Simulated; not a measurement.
## Varying the input for PdCl₂

All trials start from this input:

```yaml
crystal:
  lattice:
    - [3.81, 0.0, 0.0]
    - [0.0, 11.0, 0.0]
    - [0.0, 0.0, 3.34]
  atoms:
    - { symbol: Pd, position: [0.0, 0.0, 0.5] }
    - { symbol: Pd, position: [0.5, 0.5, 0.0] }
    - { symbol: Cl, position: [0.827, 0.868, 0.0] }
    - { symbol: Cl, position: [0.673, 0.368, 0.5] }
    - { symbol: Cl, position: [0.327, 0.632, 0.5] }
    - { symbol: Cl, position: [0.173, 0.132, 0.0] }
basis:
  ecutwfc: 420
kpoints:
  mp_grid: { grid: [4, 2, 4] }
hamiltonian:
  xc: pbe
scf:
  occupations: { method: gaussian, width: 0.1 }
output:
  forces: true
  stress: true
  eigenvalues: true
```

Command:

```bash
dft run input.yaml --threads 1 --pin off --max-ram 1331MiB --backend cpu --events-out ev --progress --plain --runs-dir out
```

The run converges in 7 SCF iterations on 18 irreducible k-points: pressure 2.69 GPa, largest force 0.105 eV/Å, gap on the sampled k-points 0.78 eV.

These settings were drawn at random to show what each does; none of the numbers is a converged property of the crystal. Each trial's input is given as a difference from the reference's; energies are extrapolated to zero smearing where there is one, and pressure is positive in compression.

Trial 1:

```diff
 kpoints:
-  mp_grid: { grid: [4, 2, 4] }
+  mp_grid: { kspacing: 0.81 }
 scf:
-  occupations: { method: gaussian, width: 0.1 }
+  occupations: { method: fermi_dirac, width: "1000 K" }
+  eigensolver: { kind: davidson, full_accuracy: true }
+  max_iter: 94
```

The run converges in 6 SCF iterations on 4 irreducible k-points: energy 7.57 meV per atom below the reference, pressure 2.56 GPa, largest force 0.072 eV/Å.

Trial 2:

```diff
 kpoints:
-  mp_grid: { grid: [4, 2, 4] }
+  mp_grid: { grid: [2, 1, 2] }
 hamiltonian:
-  xc: pbe
+  xc: pw92
+  hubbard:
+    sites: [{ species: Pd, l: d, u_eff: 3.3 }]
+    projectors: ortho-atomic
+  dispersion: d3bjatm
 scf:
-  occupations: { method: gaussian, width: 0.1 }
+  occupations: { method: gaussian, width: 0.002 }
```

The run converges in 8 SCF iterations on 4 irreducible k-points: pressure -4.41 GPa, largest force 0.759 eV/Å, gap on the sampled k-points 1.88 eV. It warns that the dispersion damping is borrowed from another functional. Under a U the state reached may not be the lowest.

Trial 3:

```diff
 kpoints:
-  mp_grid: { grid: [4, 2, 4] }
+  mp_grid: { kspacing: 1.2 }
 scf:
-  occupations: { method: gaussian, width: 0.1 }
+  occupations: { method: tetrahedron_uncorrected }
+  n_extra_bands: 30
+  algorithm: density_mixing
+  max_iter: 75
```

The run converges in 7 SCF iterations on 4 irreducible k-points: energy 4.10 meV per atom below the reference, pressure 2.92 GPa, largest force 0.280 eV/Å, gap on the sampled k-points 1.38 eV. It warns that the printed bands weren't solved further after the SCF.

Trial 4:

```diff
 basis:
-  ecutwfc: 420
+  ecutwfc: "38 Ry"
+  ecutrho_ratio: 4
```

The run converges in 6 SCF iterations on 18 irreducible k-points: energy 1.42 meV per atom below the reference, pressure 2.68 GPa, largest force 0.105 eV/Å, gap on the sampled k-points 0.78 eV.

Trial 5 (volume scaled):

```diff
 crystal:
   lattice:
-    - [3.81, 0.0, 0.0]
-    - [0.0, 11.0, 0.0]
-    - [0.0, 0.0, 3.34]
+    - [3.6147444471, 0.0, 0.0]
+    - [0.0, 10.4362700572, 0.0]
+    - [0.0, 0.0, 3.1688310901]
 basis:
-  ecutwfc: 420
+  ecutwfc: "22 Ry"
 kpoints:
-  mp_grid: { grid: [4, 2, 4] }
+  mp_grid: { kspacing: 0.85 }
 hamiltonian:
-  xc: pbe
+  xc: blyp
+  dispersion: d3bj
 scf:
+  mixing: { algorithm: broyden, beta: 0.75, q_tf: 0.63 }
+  initial_density: { chi_scale: 0, normalization: atom }
+  max_iter: 100
+magnetization:
+  spin_polarized: true
+  initial_magnetization: 2.0
+  spin_locking: { lock_magnetization: hard }
```

The run converges in 14 SCF iterations on 4 irreducible k-points: pressure 21.80 GPa, largest force 3.486 eV/Å, cell moment 2.00 μB. It warns that the cutoff lies under the recommended one, 420 eV for these potentials; that the state wasn't tested for a lower one; that the SCF threshold is loose for the stress. Forces of BLYP on these PAW sets can be off by 10 %.

Trial 6:

```diff
 basis:
+  ecutrho_ratio: 10
 kpoints:
-  mp_grid: { grid: [4, 2, 4] }
+  mp_grid: { grid: [1, 2, 4] }
```

The run converges in 8 SCF iterations on 6 irreducible k-points: energy 222 meV per atom above the reference, pressure 5.04 GPa, largest force 0.177 eV/Å, gap on the sampled k-points 0.75 eV.

Trial 7:

```diff
 basis:
-  ecutwfc: 420
+  ecutwfc: 250
 hamiltonian:
-  xc: pbe
+  xc: pbesol
 scf:
+  n_extra_bands: 12
 output:
-  forces: true
+  forces: false
```

The run converges in 7 SCF iterations on 18 irreducible k-points: pressure -0.82 GPa (unreliable at so low a cutoff), gap on the sampled k-points 0.71 eV. It warns that the cutoff lies under the recommended one, 420 eV for these potentials.

Trial 8:

```diff
 kpoints:
-  mp_grid: { grid: [4, 2, 4] }
+  mp_grid: { grid: [1, 1, 2] }
 scf:
+  max_iter: 30
+  convergence: { dr2_threshold: "1e-11 eV" }
+relax:
+  adjacent_minimum: "off"
+  f_tol: 0.02
+  max_steps: 30
+  cell: { fix: [volume] }
```

The relaxation ends after 26 steps and 249 SCF iterations, 218 meV per atom in free energy under its start, at 23.33 Å³/atom: energy 36.0 meV per atom below the reference, pressure 2.90 GPa, gap on the sampled k-points 1.29 eV.

Cost: 9 timed runs behind this (inputs of 6 atoms) took 2.1 to 37 s of wall time each (median 3.9 s), on one thread (processor not recorded). Among them: PBEsol single point, 3.4 s; PBE single point (5 runs), 2.1 to 8.1 s each; BLYP+D3(BJ) single point, 4 s; PBE fixed-volume relaxation, 37 s. The times give a sense of scale, and aren't a controlled comparison. The program was a development build.
